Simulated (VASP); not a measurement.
# MgZnO2 (R-3m) in VASP: notebook

One crystal, MgZnO2, is run at these levels: PBEsol; tasks: single point.

Program: VASP 6.6.1. These are calculated values, not measurements. Logs are shortened: lines on timing, memory, paths and dates and some standing lists are left out, and cuts for length are marked.

**1. The cell of the first run**

The structure is trigonal, space group R-3m (No. 166). Conventional cell: a = 3.054 Å, b = 3.054 Å, c = 15.111 Å, α = 90.00°, β = 90.00°, γ = 120.00°. Mg (site symmetry -3m) is surrounded by 6 O at 2.09 Å. Zn (site symmetry -3m) is surrounded by 6 O at 2.24 Å. O (site symmetry 3m) has 3 Mg at 2.09 Å and 3 Zn at 2.24 Å as nearest neighbours.

The cell comes from a database or a generator and needn't be the stable form of this composition.

**2. Single point, PBEsol (strained and moved within a subgroup)**

Input file INCAR:

```
PREC = Accurate ; ENCUT = 520
EDIFF = 1E-7 ; ISMEAR = 0
SIGMA = 0.02 ; LREAL = F
LASPH = T ; NELM = 100
ALGO = Fast ; ISIF = 2
LWAVE = F ; LCHARG = F
GGA = PS ; NBANDS = 21
```

Input file KPOINTS:

```
regular mesh
0
Gamma
  12 12 12
```

Input file POSCAR:

```
MgZnO2
1.0
    1.5268664154      0.8815367359      5.0370894156
   -1.5268664154      0.8815367359      5.0370894156
    0.0000000000     -1.7630734718      5.0370894156
Mg Zn O
1 1 2
Direct
    0.0000000000      0.0000000000      0.0000000000
    0.5000000000      0.5000000000      0.5000000000
    0.2586310718      0.2586310718      0.2586310718
    0.7413689282      0.7413689282      0.7413689282
```

Potentials or basis: VASP PAW PBE potentials, release 64 (Mg, Zn, O).

Launch:

```bash
$ cat potpaw_PBE.64/Mg/POTCAR potpaw_PBE.64/Zn/POTCAR potpaw_PBE.64/O/POTCAR > POTCAR
$ mpirun -np 1 vasp_std > vasp.out
```

OUTCAR:

```text
PREC = Accurate
   ENCUT = 520
   EDIFF = 1E-7
   ISMEAR = 0
   LREAL = F
   LASPH = T
   NELM = 100
   ISIF = 2
   GGA = PS

 ion  position               nearest neighbor table
   1  0.000  0.000  0.000-   4 2.09   3 2.09   4 2.09   4 2.09   3 2.09   3 2.09   2 3.07   2 3.07
                             2 3.07   2 3.07   2 3.07   2 3.07
   2  0.500  0.500  0.500-   3 2.24   4 2.24   3 2.24   3 2.24   4 2.24   4 2.24   1 3.07   1 3.07
                             1 3.07   1 3.07   1 3.07   1 3.07
   3  0.259  0.259  0.259-   1 2.09   1 2.09   1 2.09   2 2.24   2 2.24   2 2.24
   4  0.741  0.741  0.741-   1 2.09   1 2.09   1 2.09   2 2.24   2 2.24   2 2.24

  LATTYP: Found a trigonal (rhomboedric) cell.
 ALAT       =     5.3367310076
 COS(alpha) =     0.8362876456

  Lattice vectors:

 A1 = (   1.5268664154,   0.8815367359,   5.0370894156)
 A2 = (  -1.5268664154,   0.8815367359,   5.0370894156)
 A3 = (   0.0000000000,  -1.7630734718,   5.0370894156)

Analysis of symmetry for initial positions (statically):
=====================================================================
 Subroutine PRICEL returns:
 Original cell was already a primitive cell.

 Routine SETGRP: Setting up the symmetry group for a
 trigonal (rhombohedral) supercell.

 Subroutine GETGRP returns: Found 12 space group operations
 (whereof 12 operations were pure point group operations)
 out of a pool of 12 trial point group operations.

The static configuration has the point symmetry D_3d.

Analysis of symmetry for dynamics (positions and initial velocities):
=====================================================================
 Subroutine PRICEL returns:
 Original cell was already a primitive cell.

 Routine SETGRP: Setting up the symmetry group for a
 trigonal (rhombohedral) supercell.

 Subroutine GETGRP returns: Found 12 space group operations
 (whereof 12 operations were pure point group operations)
 out of a pool of 12 trial point group operations.

The dynamic configuration has the point symmetry D_3d.

 Subroutine INISYM returns: Found 12 space group operations
 (whereof 12 operations are pure point group operations),
 and found     1 'primitive' translations

----------------------------------------------------------------------------------------

                                     Primitive cell

  volume of cell :      40.6792

  direct lattice vectors                    reciprocal lattice vectors
     1.526866415  0.881536736  5.037089416     0.327468071  0.189063779  0.066175782
    -1.526866415  0.881536736  5.037089416    -0.327468071  0.189063779  0.066175782
     0.000000000 -1.763073472  5.037089416     0.000000000 -0.378127558  0.066175782

  length of vectors
     5.336731008  5.336731008  5.336731008     0.383874569  0.383874569  0.383874569

  position of ions in fractional coordinates (direct lattice)
     0.000000000  0.000000000  0.000000000
     0.500000000  0.500000000  0.500000000
     0.258631072  0.258631072  0.258631072
     0.741368928  0.741368928  0.741368928

  ion indices of the primitive-cell ions
   primitive index   ion index
                 1           1
                 2           2
                 3           3
                 4           4

----------------------------------------------------------------------------------------

 KPOINTS: regular mesh

Automatic generation of k-mesh.
 Grid dimensions read from file:
 generate k-points for:   12   12   12

 Generating k-lattice:

  Cartesian coordinates                     Fractional coordinates (reciprocal lattice)
     0.027289006  0.015755315  0.005514649     0.083333333  0.000000000 -0.000000000
    -0.027289006  0.015755315  0.005514649     0.000000000  0.083333333 -0.000000000
     0.000000000 -0.031510630  0.005514649    -0.000000000 -0.000000000  0.083333333

  Length of vectors
     0.031989547  0.031989547  0.031989547

  Shift w.r.t. Gamma in fractional coordinates (k-lattice)
     0.000000000  0.000000000  0.000000000

 Subroutine IBZKPT returns following result:
 ===========================================

 Found    189 irreducible k-points:

 Following reciprocal coordinates:
            Coordinates               Weight
  0.000000  0.000000  0.000000      1.000000
  0.083333  0.000000 -0.000000      6.000000
  0.166667 -0.000000  0.000000      6.000000
  0.250000  0.000000  0.000000      6.000000
  0.333333 -0.000000  0.000000      6.000000
  0.416667 -0.000000  0.000000      6.000000
[... 16 lines left out ...]
  0.500000  0.166667  0.000000     12.000000
 -0.416667  0.166667  0.000000     12.000000
 [... further k-points ...]
   k-points           NKPTS =    189   k-points in BZ     NKDIM =    189   number of bands    NBANDS=     21
   number of dos      NEDOS =    301   number of ions     NIONS =      4
   total plane-waves  NPLWV =  64000
   dimension x,y,z NGX =    40 NGY =   40 NGZ =   40
   dimension x,y,z NGXF=    80 NGYF=   80 NGZF=   80
   ions per type =               1   1   2
   NGX,Y,Z   is equivalent  to a cutoff of  12.46, 12.46, 12.46 a.u.
   NGXF,Y,Z  is equivalent  to a cutoff of  24.92, 24.92, 24.92 a.u.
 SYSTEM =  unknown system
   PREC   = accura    normal or accurate (medium, high low for compatibility)
   ISTART =      0    job   : 0-new  1-cont  2-samecut
   ICHARG =      2    charge: 1-file 2-atom 10-const
   ISPIN  =      1    spin polarized calculation?
   LNONCOLLINEAR =      F non collinear calculations
   LSORBIT =      F    spin-orbit coupling
   LASPH  =      T    aspherical Exc in radial PAW
   ENCUT  =  520.0 eV  38.22 Ry    6.18 a.u.   9.92  9.92  9.92*2*pi/ulx,y,z
   NELM   =    100;   NELMIN=  2; NELMDL= -5     # of ELM steps
   EDIFF  = 0.1E-06   stopping-criterion for ELM
   LREAL  =      F    real-space projection
   EDIFFG = 0.1E-05   stopping-criterion for IOM
   NSW    =      0    number of steps for IOM
   IBRION =     -1    ionic relax: 0-MD 1-quasi-New 2-CG
   NFREE  =      0    steps in history (QN), initial steepest desc. (CG)
   ISIF   =      2    stress and relaxation
   ISYM   =      2    0-nonsym 1-usesym 2-fastsym
   POTIM  = 0.5000    time-step for ionic-motion
   TEBEG  =    0.0;   TEEND  =   0.0 temperature during run
   PSTRESS=    0.0 pullay stress
   NELECT =      26.0000    total number of electrons
   NUPDOWN=      -1.0000    fix difference up-down
   EMIN   =  10.00;   EMAX   =-10.00  energy-range for DOS
   EFERMI =   0.00;   METHOD = LEGACY
   ISMEAR =     0;   SIGMA  =   0.02  broadening in eV -4-tet -1-fermi 0-gaus
   EFERMI_NEDOS =   21; number of points for ismear=-14 and -15
   IALGO  =     68    algorithm
   IMIX   =      4    mixing-type and parameters
     AMIX     =   0.40;   BMIX     =  1.00
     AMIX_MAG =   1.60;   BMIX_MAG =  1.00
  volume/ion in A,a.u.               =      10.17        68.63
  Fermi-wavevector in a.u.,A,eV,Ry     =   1.410182  2.664858 27.056725  1.988613
  Thomas-Fermi vector in A             =   2.532162
   LORBIT       =      0    0 simple, 1 ext, 2 COOP (PROOUT), +10 PAW based schemes
   GGA     = PS    functional components
   LHFCALC =     F    Hartree Fock is set to
   AEXX    =    0.0000 exact exchange contribution
   IVDW    =     0    specifies the selected vdW correction
   LEPSILON=     F    determine dielectric tensor
   LRPA    =     F    only Hartree local field effects (RPA)
 non-spin polarized calculation
 RMM-DIIS sequential band-by-band and
 Gauss-broadening in eV      SIGMA  =   0.02
  energy-cutoff  :      520.00
  volume of cell :       40.68
 maximum number of plane-waves:      1109
   NGX = 19   NGY = 19   NGZ = 19

 number of electron      26.0000008 magnetization

 Free energy of the ion-electron system (eV)
  ---------------------------------------------------
  ext. energy  EPLUGINS =         0.00000000
  ---------------------------------------------------
  free energy    TOTEN  =       -21.79552737 eV

  energy without entropy =      -21.79552737  energy(sigma->0) =      -21.79552737

 E-fermi :   2.2893     XC(G=0): -11.6316

 val. band max:        2.1638492545   @ k =   0.5000   0.5000   0.5000
 cond. band min:       4.1833881455   @ k =   0.0000   0.0000   0.0000
 fundamental gap:      2.0195388910
 Fermi energy:         2.2892650474

 k-point     1 :       0.0000    0.0000    0.0000
  band No.  band energies     occupation
      1     -15.1866      2.00000
      2     -13.9472      2.00000
      3      -3.7713      2.00000
      4      -2.6256      2.00000
      5      -2.6256      2.00000
      6      -2.2030      2.00000
[... 13 lines left out ...]
     20      18.5380      0.00000
     21      18.5380      0.00000

 k-point     2 :       0.0833    0.0000   -0.0000
  band No.  band energies     occupation
      1     -15.1229      2.00000
      2     -13.9288      2.00000
      3      -3.6698      2.00000
      4      -2.6400      2.00000
      5      -2.6017      2.00000
      6      -2.2237      2.00000
[... 13 lines left out ...]
     20      18.4901      0.00000
     21      18.6322      0.00000

 k-point     3 :       0.1667   -0.0000    0.0000
  band No.  band energies     occupation
      1     -14.9425      2.00000
      2     -13.8794      2.00000
      3      -3.4004      2.00000
      4      -2.6624      2.00000
      5      -2.5449      2.00000
      6      -2.3030      2.00000
[... 13 lines left out ...]
     20      18.1448      0.00000
     21      18.8866      0.00000

 k-point     4 :       0.2500    0.0000    0.0000
  band No.  band energies     occupation
      1     -14.6762      2.00000
      2     -13.8153      2.00000
      3      -3.1199      2.00000
      4      -2.6173      2.00000
      5      -2.5089      2.00000
      6      -2.4699      2.00000
[... 13 lines left out ...]
     20      17.1385      0.00000
     21      18.9349      0.00000

 k-point     5 :       0.3333   -0.0000    0.0000
  band No.  band energies     occupation
      1     -14.3747      2.00000
      2     -13.7650      2.00000
      3      -3.0210      2.00000
      4      -2.8553      2.00000
      5      -2.5312      2.00000
      6      -2.3419      2.00000
[... 13 lines left out ...]
     20      16.1152      0.00000
     21      18.2104      0.00000

 k-point     6 :       0.4167   -0.0000    0.0000
  band No.  band energies     occupation
      1     -14.1028      2.00000
      2     -13.7640      2.00000
      3      -3.1656      2.00000
      4      -2.9704      2.00000
      5      -2.5674      2.00000
      6      -2.2222      2.00000
[... 13 lines left out ...]
     20      15.5771      0.00000
     21      17.8704      0.00000

 k-point     7 :       0.5000    0.0000    0.0000
  band No.  band energies     occupation
      1     -13.9595      2.00000
      2     -13.8041      2.00000
      3      -3.2865      2.00000
      4      -2.9364      2.00000
      5      -2.5826      2.00000
      6      -2.1646      2.00000
[... 13 lines left out ...]
     20      15.5055      0.00000
     21      17.7693      0.00000
[... 291 lines left out ...]
      1     -14.7501      2.00000
      2     -13.8718      2.00000
      3      -3.1107      2.00000
      4      -2.7160      2.00000
      5      -2.5206      2.00000
      6      -2.3572      2.00000
[... 13 lines left out ...]
     20      17.8415      0.00000
     21      18.4723      0.00000

 k-point    21 :       0.3333    0.1667    0.0000
  band No.  band energies     occupation
      1     -14.5063      2.00000
      2     -13.8177      2.00000
      3      -2.9515      2.00000
      4      -2.6596      2.00000
      5      -2.6177      2.00000
      6      -2.4045      2.00000
[... 13 lines left out ...]
     20      16.8279      0.00000
     21      18.0020      0.00000

 k-point    22 :       0.4167    0.1667    0.0000
  band No.  band energies     occupation
      1     -14.2392      2.00000
      2     -13.7691      2.00000
      3      -2.9709      2.00000
      4      -2.8246      2.00000
      5      -2.5704      2.00000
      6      -2.4163      2.00000
[... 13 lines left out ...]
     20      16.3619      0.00000
     21      17.6647      0.00000

 k-point    23 :       0.5000    0.1667    0.0000
  band No.  band energies     occupation
      1     -14.0060      2.00000
      2     -13.7600      2.00000
      3      -3.0476      2.00000
      4      -2.9313      2.00000
      5      -2.6864      2.00000
      6      -2.2937      2.00000
[... 13 lines left out ...]
     20      16.5601      0.00000
     21      17.3095      0.00000

 k-point    24 :      -0.4167    0.1667    0.0000
  band No.  band energies     occupation
      1     -13.8969      2.00000
      2     -13.7780      2.00000
      3      -3.1351      2.00000
      4      -2.8340      2.00000
      5      -2.7707      2.00000
      6      -2.2763      2.00000
[... 13 lines left out ...]
     20      16.8280      0.00000
     21      16.9705      0.00000

 [... further k-points ...]
[... 5 lines left out ...]
  --------------------------------------------------------------------------------------
  -------------------------------------------------------------------------------------
  Total       -2.0701233     -2.0701233     -2.9526088      0.0000000      0.0000000      0.0000000
  in kB      -81.5331887    -81.5331887   -116.2904714      0.0000000      0.0000000      0.0000000
  external PRESSURE =     -93.1189496 kB  Pullay stress =       0.0000000 kB

 VOLUME and BASIS-vectors are now :
 -----------------------------------------------------------------------------
  energy-cutoff  :      520.00
  volume of cell :       40.68
      direct lattice vectors                 reciprocal lattice vectors
     1.526866415  0.881536736  5.037089416     0.327468071  0.189063779  0.066175782
    -1.526866415  0.881536736  5.037089416    -0.327468071  0.189063779  0.066175782
     0.000000000 -1.763073472  5.037089416     0.000000000 -0.378127558  0.066175782

 POSITION                                       TOTAL-FORCE (eV/Angst)
 -----------------------------------------------------------------------------------
      0.00000      0.00000      0.00000         0.000000     -0.000000      0.000000
      0.00000      0.00000      7.55563        -0.000000     -0.000000      0.000000
      0.00000      0.00000      3.90824         0.000000      0.000000     -1.391510
      0.00000      0.00000     11.20302         0.000000     -0.000000      1.391510
 -----------------------------------------------------------------------------------
    total drift:                                0.000000      0.000000      0.000000

  FREE ENERGIE OF THE ION-ELECTRON SYSTEM (eV)
  ---------------------------------------------------
  free  energy   TOTEN  =       -21.7955273719 eV

  energy  without entropy=      -21.7955273719  energy(sigma->0) =      -21.79552737
```

Run time: 4.9 min. Hardware: 1 thread of Intel Xeon Platinum 8488C (Sapphire Rapids), shared host; peak memory 0.36 GiB.

Results:

```
Free energy            : -21.7955 eV
Pressure               : -9.3 GPa
Largest force          : 1.392 eV/Å
Band gap on the k mesh : 2.02 eV, indirect (least direct gap 2.43 eV)
```

Forces on the atoms (eV/Å):
```
Mg   0.000  0.000  0.000
Zn   0.000  0.000  0.000
O    0.000  0.000 -1.392
O    0.000  0.000  1.392
```

Caveat: the PAW data sets were made with another functional, which shifts forces and pressure a little.

**3. Single point, PBEsol (strained and moved within the space group)**

Input file INCAR:

```
SYSTEM = MgZnO2
ALGO = Fast ; EDIFF = 1E-7
ENCUT = 520 ; GGA = PS
ISIF = 2 ; ISMEAR = 0
LASPH = .True. ; LCHARG = .True.
LELF = .True. ; LREAL = .False.
LVHAR = .True. ; LWAVE = .False.
NBANDS = 21 ; NELM = 100
PREC = Accurate ; SIGMA = 0.02
```

Input file KPOINTS:

```
k-points
0
Gamma
  12 12 12
  0 0 0
```

Input file POSCAR:

```
MgZnO2
1.0
    1.4976932411      0.8646935959      4.7938714816
   -1.4976932411      0.8646935959      4.7938714816
    0.0000000000     -1.7293871918      4.7938714816
Mg Zn O
1 1 2
Direct
    0.0000000000      0.0000000000      0.0000000000
    0.5000000000      0.5000000000      0.5000000000
    0.2557720359      0.2557720359      0.2557720359
    0.7442279641      0.7442279641      0.7442279641
```

Potentials or basis: VASP PAW PBE potentials, release 64 (Mg, Zn, O).

Launch:

```bash
$ cat potpaw_PBE.64/Mg/POTCAR potpaw_PBE.64/Zn/POTCAR potpaw_PBE.64/O/POTCAR > POTCAR
$ mpirun -np 1 vasp_std > vasp.out
```

It took 4.2 min on 1 thread of Intel Xeon Platinum 8488C (Sapphire Rapids), shared host; peak memory 0.35 GiB.

Results (log left out):

```
Free energy            : -21.9570 eV
Pressure               : 4.2 GPa
Largest force          : 0.859 eV/Å
Band gap on the k mesh : 2.69 eV, indirect (least direct gap 3.13 eV)
```

Forces on the atoms (eV/Å):
```
Mg   0.000  0.000  0.000
Zn   0.000  0.000  0.000
O    0.000  0.000 -0.859
O    0.000  0.000  0.859
```

Stress tensor (GPa, compression positive):
```
3.17 0.00 0.00
0.00 3.17 0.00
0.00 0.00 6.26
```

Levels at points of the mesh, in eV from the valence-band top:
| k point | band 10 | band 11 | band 12 | band 13 | band 14 | band 15 | band 16 | band 17 |
| --- | --- | --- | --- | --- | --- | --- | --- | --- |
| (0.00, 0.00, 0.00) | -0.68 | -0.60 | -0.44 | -0.44 | 2.69 | 6.57 | 12.00 | 14.20 |
| (0.50, 0.00, 0.00) | -2.74 | -1.71 | -1.21 | -0.75 | 7.04 | 8.00 | 10.66 | 11.00 |
| (0.50, 0.50, 0.00) | -2.19 | -2.00 | -0.26 | -0.07 | 6.18 | 6.46 | 10.10 | 11.68 |
| (0.50, 0.50, 0.50) | -1.17 | -1.17 | -0.01 | -0.01 | 4.98 | 6.03 | 12.30 | 13.15 |

Caveat: the PAW data sets were made with another functional, which shifts forces and pressure a little.

[end of part 1 of 2]
